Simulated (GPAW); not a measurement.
Runs of GPAW 26.7.0 on NaCl. Symmetry: Fm-3m, No. 225, cubic system. Conventional cell: a = 5.588 Å, b = 5.588 Å, c = 5.588 Å, α = 90.00°, β = 90.00°, γ = 90.00°. Cl (site symmetry m-3m) is surrounded by 6 Na at 2.79 Å. Around Na (site symmetry m-3m) lie 6 Cl at 2.79 Å. The cell is a database's computed one.

```tsv
task	level	potentials or basis	cell	k mesh	data set	band path	band points	optimizer	fmax	gap on the mesh (eV)	pressure (GPa)	V0 of scaled cells (Å³/atom)	B0 (GPa)
equation of state	LDA	the program's PAW data sets (release 1.2.1) made for this functional, other valence, pw	as given	7 × 7 × 7	Na 1	-	-	-	-	-	-	20.77	33
band structure	PBE	GPAW PAW data sets (gpaw-data 1.2.1), pw	as given	7 × 7 × 7	-	GXWKGLUWLK,UX	60	-	-	5.22	1.5	-	-
equation of state	PBEint	PAW data sets generated in the run's folder for this functional, pw	as given	7 × 7 × 7	-	-	-	-	-	-	-	(b)	(a)
band structure	AM05	PAW data sets generated in the run's folder for this functional, pw	as given	7 × 7 × 7	-	GXWKGLUWLK,UX	80	-	-	5.24	1.2	-	-
single point	PBE	GPAW PAW data sets (gpaw-data 1.2.1), pw	as given	8 × 8 × 8	-	-	-	-	-	5.22	1.5	-	-
equation of state	PBEsol	PAW data sets generated in the run's folder for this functional, pw	as given	7 × 7 × 7	-	-	-	-	-	-	-	22.03	26
relaxation of cell and atoms	PBEsol+D3(BJ)+ATM	PAW data sets generated in the run's folder for this functional, pw	relaxed	8 × 8 × 8	-	-	-	BFGS	0.02 eV/Å	5.20	0.1	-	-
equation of state	PBEsol+D4	PAW data sets generated in the run's folder for this functional, pw	as given	7 × 7 × 7	-	-	-	-	-	-	-	21.69	27
band structure	revPBE	the program's PAW data sets (release 1.2.1) made for this functional, pw	as given	7 × 7 × 7	-	GXWKGLUWLK,UX	60	-	-	5.50	3.2	-	-
band structure	OLYP	PAW data sets generated in the run's folder for this functional, pw	as given	7 × 7 × 7	-	GXWKGLUWLK,UX	100	-	-	6.02	(c)	-	-
equation of state	PBE+D3(BJ)	GPAW PAW data sets (gpaw-data 1.2.1), pw	as given	7 × 7 × 7	-	-	-	-	-	-	-	21.69	28
band structure	PBEsol	PAW data sets generated in the run's folder for this functional, pw	as given	7 × 7 × 7	-	GXWKGLUWLK,UX	60	-	-	5.04	0.2	-	-
```

Alike in all rows: no spin polarisation; cutoff (eV) 800; smearing fermi-dirac 0.05 eV.

Problem. Fill in the values left out.

Solution. (a) 23; (b) 22.86; (c) 4.3.

Caveats: the real-space grid changes only in steps as the cell moves (some runs).

A k mesh can miss the band edges.

Not every run made on this cell is shown here.

Timing: 12 timed runs behind this (inputs of 2 atoms) needed 12 s to 1.7 min of wall time each (median 49 s), on one thread of various Arm Neoverse and Intel Xeon processors. For example: PBE single point, 12 s; PBEsol band structure, 38 s; PBE band structure, 47 s; OLYP band structure, 52 s; PBE+D3(BJ) equation of state, 74 s; PBEint equation of state, 1.7 min. Each time covers all that its run computed. The hosts were shared with other jobs, which can slow a run.
